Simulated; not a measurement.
Nb: what changed settings do

All trials start from this input:

```yaml
crystal:
  lattice:
    - [-1.6588161896, 1.6588161896, 1.6588161896]
    - [1.6588161896, -1.6588161896, 1.6588161896]
    - [1.6588161896, 1.6588161896, -1.6588161896]
  atoms:
    - { symbol: Nb, position: [0.0, 0.0, 0.0] }
basis:
  ecutwfc: 420
kpoints:
  mp_grid: { grid: [10, 10, 10] }
hamiltonian:
  xc: pbe
scf:
  occupations: { method: gaussian, width: 0.1 }
output:
  forces: true
  stress: true
  eigenvalues: true
```

Command:

```bash
dft run input.yaml --threads 1 --pin off --max-ram 1331MiB --backend cpu --events-out ev --progress --plain --runs-dir out
```

The run converges in 6 SCF iterations on 47 irreducible k-points: pressure -0.84 GPa, no gap.

The inputs are trials, many of them unsound on purpose. Their numbers show the effect of the settings and aren't properties of the material. Each trial's input is given as a difference from the reference's; energies are extrapolated to zero smearing where there is one, and pressure is positive in compression. Charged cells sit in a uniform background, and their pressures hang on that convention.

Problem. Trial 1:

```diff
 crystal:
   atoms:
-    - { symbol: Nb, position: [0.0, 0.0, 0.0] }
+    - { symbol: Nb, position: [0.0, 0.0, 0.0], spin: 3.0 }
 scf:
-  occupations: { method: gaussian, width: 0.1 }
+  occupations: { method: tetrahedron_uncorrected }
+  lower_state_search: "off"
+  n_extra_bands: 8
+  max_iter: 20
 output:
+  populations: true
+magnetization:
+  spin_polarized: true
+  magnetic_field: 300
```

What happens?

Solution. The run converges in 10 SCF iterations on 47 irreducible k-points: pressure 0.06 GPa, no gap, cell moment 0.13 μB (in the typed magnetic field). It warns that the printed bands weren't solved further after the SCF; that the starting moments were lost.

Problem. Trial 2 (strained):

```diff
 crystal:
   lattice:
-    - [-1.6588161896, 1.6588161896, 1.6588161896]
-    - [1.6588161896, -1.6588161896, 1.6588161896]
-    - [1.6588161896, 1.6588161896, -1.6588161896]
+    - [-1.6564634357, 1.6416849039, 1.6954923712]
+    - [1.7495375984, -1.663025551, 1.809907181]
+    - [1.6233392619, 1.6299013772, -1.7168330183]
 kpoints:
-  mp_grid: { grid: [10, 10, 10] }
+  mp_grid: { kspacing: 0.85 }
```

How does this run end?

Solution. The run converges in 6 SCF iterations on 26 irreducible k-points: energy 0.40 meV per atom below the reference, pressure -8.15 GPa, no gap.

Problem. Trial 3 (the one atom moved, which only shifts the crystal as a whole):

```diff
 crystal:
   atoms:
-    - { symbol: Nb, position: [0.0, 0.0, 0.0] }
+    - { symbol: Nb, position: [-0.0271092865, 0.059956722, 0.0767624047] }
 basis:
-  ecutwfc: 420
+  ecutwfc: "48 Ry"
 kpoints:
-  mp_grid: { grid: [10, 10, 10] }
+  mp_grid: { kspacing: 0.8 }
 scf:
-  occupations: { method: gaussian, width: 0.1 }
+  occupations: { method: methfessel_paxton, width: 0.019 }
+  mixing: { beta: 0.091, ndim: 2 }
+  max_iter: 71
```

How does this run end?

Solution. The run converges in 6 SCF iterations on 8 irreducible k-points: energy 49.2 meV per atom below the reference, pressure 2.52 GPa, no gap.

Problem. Trial 4:

```diff
 basis:
+  ecutrho_ratio: 4
 scf:
+  mixing: { algorithm: msr1, beta: 0.31, ndim: 2, preconditioner: kerker_dos }
+  initial_density: { chi_scale: 0, normalization: atom }
+  max_iter: 65
 output:
-  stress: true
+  stress: false
```

What happens?

Solution. The run converges in 10 SCF iterations on 47 irreducible k-points: the reference's energy to 0.01 meV per atom, no gap.

Problem. Trial 5 (the one atom moved, which only shifts the crystal as a whole):

```diff
 crystal:
   atoms:
-    - { symbol: Nb, position: [0.0, 0.0, 0.0] }
+    - { symbol: Nb, position: [0.0150709887, 0.0150709887, 0.0] }
 basis:
-  ecutwfc: 420
+  ecutwfc: "16 Ha"
 scf:
-  occupations: { method: gaussian, width: 0.1 }
+  occupations: { method: methfessel_paxton, width: 0.0091 }
```

What happens?

Solution. The run converges in 5 SCF iterations on 47 irreducible k-points: energy 1.29 meV per atom below the reference, pressure -0.81 GPa, no gap.

Problem. Trial 6:

```diff
+total_charge: -0.5
 basis:
-  ecutwfc: 420
+  ecutwfc: 180
 kpoints:
-  mp_grid: { grid: [10, 10, 10] }
+  mp_grid: { grid: [2, 2, 2] }
```

What does the program give?

Solution. The run converges in 6 SCF iterations on 3 irreducible k-points: pressure -16.19 GPa (with the neutralising background of the charged cell) (unreliable at so low a cutoff), no gap. It warns that the cutoff lies under the recommended one, 420 eV for these potentials.

Problem. Trial 7:

```diff
 kpoints:
-  mp_grid: { grid: [10, 10, 10] }
+  mp_grid: { grid: [6, 3, 2], shift: [0.5, 0.5, 0] }
```

What happens?

Solution. The run converges in 6 SCF iterations on 12 irreducible k-points: energy 469 meV per atom below the reference, pressure -9.02 GPa, no gap. It warns that the mesh lowers the symmetry.

Problem. Trial 8:

```diff
 crystal:
+  symmetry: { tolerance: 0.01 }
 basis:
+  precision: f64
 kpoints:
-  mp_grid: { grid: [10, 10, 10] }
+  mp_grid: { kspacing: 0.6 }
 hamiltonian:
+  hubbard: { sites: [{ species: Nb, l: d, u: 3.2, j: 0.44 }] }
 scf:
-  occupations: { method: gaussian, width: 0.1 }
+  occupations: { method: cold }
 output:
+  efg: {}
```

How does this run end?

Solution. The run converges in 6 SCF iterations on 10 irreducible k-points: pressure -0.11 GPa, no gap. It warns that the count of filled bands differs between k-points; that field gradients leave spin–orbit coupling out. Under a U the state reached may not be the lowest.

Problem. Trial 9 (volume scaled):

```diff
 crystal:
   lattice:
-    - [-1.6588161896, 1.6588161896, 1.6588161896]
-    - [1.6588161896, -1.6588161896, 1.6588161896]
-    - [1.6588161896, 1.6588161896, -1.6588161896]
+    - [-1.6643272473, 1.6643272473, 1.6643272473]
+    - [1.6643272473, -1.6643272473, 1.6643272473]
+    - [1.6643272473, 1.6643272473, -1.6643272473]
 kpoints:
-  mp_grid: { grid: [10, 10, 10] }
+  mp_grid: { grid: [4, 4, 4], shift: [0, 0, 0.5] }
```

How does this run end?

Solution. The run converges in 6 SCF iterations on 15 irreducible k-points: energy 30.4 meV per atom below the reference, pressure -2.36 GPa, no gap. It warns that the mesh lowers the symmetry.

Problem. Trial 10 (volume scaled):

```diff
 crystal:
   lattice:
-    - [-1.6588161896, 1.6588161896, 1.6588161896]
-    - [1.6588161896, -1.6588161896, 1.6588161896]
-    - [1.6588161896, 1.6588161896, -1.6588161896]
+    - [-1.691350257, 1.691350257, 1.691350257]
+    - [1.691350257, -1.691350257, 1.691350257]
+    - [1.691350257, 1.691350257, -1.691350257]
 kpoints:
+  band_path: { path: [VBM, CBM], npoints: 5 }
 scf:
-  occupations: { method: gaussian, width: 0.1 }
+  occupations: { method: gaussian, width: 0.04 }
```

What happens?

Solution. The run converges in 6 SCF iterations on 47 irreducible k-points: energy 36.7 meV per atom above the reference, pressure -9.61 GPa, no gap.

Problem. Trial 11:

```diff
 crystal:
   atoms:
-    - { symbol: Nb, position: [0.0, 0.0, 0.0] }
+    - { symbol: Nb, position: [0.1507098867, 0.0, 0.1507098867] }
 basis:
+  ecutrho_ratio: 12
 kpoints:
-  mp_grid: { grid: [10, 10, 10] }
+  mp_grid: { grid: [1, 10, 5] }
 hamiltonian:
+  pseudopotentials: { kind: ultrasoft }
 scf:
+  max_iter: 65
+magnetization:
+  spin_polarized: true
+  noncollinear: true
```

What does the program give?

Solution. The program refuses the input:

```text
Error: YAML parse error: error: line 15 column 29: unknown variant `ultrasoft`, expected one of nc, nc_fr, paw, paw_fr, all_electron
```

Next try, with these keys changed back:

```diff
 hamiltonian:
-  pseudopotentials: { kind: ultrasoft }
```

The program refuses the input:

```text
Error: inconsistent input (magnetization.noncollinear, magnetization.spin_polarized): are mutually exclusive — non-collinear runs carry the full vector magnetisation; drop spin_polarized
```

Next try, with these keys changed back:

```diff
-magnetization:
-  spin_polarized: true
-  noncollinear: true
```

The run converges in 7 SCF iterations on 18 irreducible k-points: energy 99.6 meV per atom above the reference, pressure 22.13 GPa, no gap. It warns that the mesh lowers the symmetry.

Problem. Trial 12:

```diff
 crystal:
   lattice:
-    - [-1.6588161896, 1.6588161896, 1.6588161896]
-    - [1.6588161896, -1.6588161896, 1.6588161896]
-    - [1.6588161896, 1.6588161896, -1.6588161896]
+    - [-1.5437487274, 1.5437487274, 1.5437487274]
+    - [1.5437487274, -1.5437487274, 1.5437487274]
+    - [1.5437487274, 1.5437487274, -1.5437487274]
 basis:
-  ecutwfc: 420
+  ecutwfc: 30
 kpoints:
-  mp_grid: { grid: [10, 10, 10] }
+  mp_grid: { kspacing: 0.34 }
 scf:
+  mixing: { preconditioner: local_kerker, q_tf: 1.3 }
+  initial_density: { chi_scale: 0, normalization: atom }
+  max_iter: 66
 output:
-  stress: true
+  stress: false
+  dos: { method: smearing }
+magnetization:
+  spin_polarized: true
+  initial_magnetization: 2.0
```

What happens?

Solution. The program refuses the input:

```text
Error: inconsistent input (basis.ecutwfc, kpoints): the smallest per-k basis holds n_pw = 1 plane waves (k-point 0, counted from 0 among those solved) but the deck needs at least 8 band(s) per channel, and no run solves more bands than the smallest per-k basis has plane waves …
```

Wall times, where recorded: PBE single point (11 runs), 0.67 to 4.3 s each; PBE+U single point, 2.8 s. They ran on one thread (processor not recorded). The times give a sense of scale, and aren't a controlled comparison. The program was a development build.
